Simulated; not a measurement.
# AgO: strain and displacement

```yaml
crystal:
  lattice:
    - [0.00000, 2.40800, 2.40800]
    - [2.40800, 0.00000, 2.40800]
    - [2.40800, 2.40800, 0.00000]
  atoms:
    - { symbol: Ag, position: [0.00000, 0.00000, 0.00000] }
    - { symbol: O, position: [0.75000, 0.75000, 0.75000] }
```

Atoms are numbered in the order listed.

The geometry is COD entry 7109246, unchecked; take it as a test cell.

Level of theory: DFT, PBEsol, all-electron LAPW, scalar-relativistic.

Numerical set-up: a Γ-centred 9×9×9 k mesh, Fermi–Dirac smearing of 0.02 eV, basis error target 0.5 meV/atom, no spin polarisation.

The unchanged cell is at 10.97 GPa.

In a metal, stresses and small energies carry noise from the k mesh.

x, y and z are the Cartesian axes of the cell as listed; fractional coordinates follow a strain, and an engineering shear is twice the off-diagonal strain component.

Q: One change gave: energy change +4 meV/atom; stress change (xx, yy, zz, yz, xz, xy) 0.18, 0.18, 0.18, -1.35, -1.35, -1.35 GPa, compression positive; change of the force on Ag1 (-0.154, -0.154, -0.154) eV/Å. Which change was it?
A. equal xy, yz and zx engineering shear strains of +2 %
B. equal xy, yz and zx engineering shear strains of -2 %
C. equal xy, yz and zx engineering shear strains of +1 %
D. equal xy, yz and zx engineering shear strains of -1 %

A: A. For equal xy, yz and zx engineering shear strains of -2 %: energy change +4 meV/atom; stress change (xx, yy, zz, yz, xz, xy) 0.20, 0.20, 0.20, 1.61, 1.61, 1.61 GPa, compression positive; change of the force on O2 (-0.206, -0.206, -0.206) eV/Å. For equal xy, yz and zx engineering shear strains of -1 %: energy change +1 meV/atom; stress change (xx, yy, zz, yz, xz, xy) 0.05, 0.05, 0.05, 0.77, 0.77, 0.77 GPa, compression positive; change of the force on O2 (-0.094, -0.094, -0.094) eV/Å. For equal xy, yz and zx engineering shear strains of +1 %: energy change under 1 meV/atom; stress change (xx, yy, zz, yz, xz, xy) 0.04, 0.04, 0.04, -0.70, -0.70, -0.70 GPa, compression positive; change of the force on O2 (0.085, 0.085, 0.085) eV/Å.

Time and hardware: 5 timed runs behind this (inputs of 2 atoms) took 16 to 25 s of wall time each (median 24 s), on one thread of Intel Xeon 6975P-C (Granite Rapids). Launch command: `dft run input.yaml --threads 1 --pin off --max-ram 3072MiB --backend cpu --events-out ev --progress --plain --runs-dir out`. The hosts were shared, so the times are rough. The program was a development build.
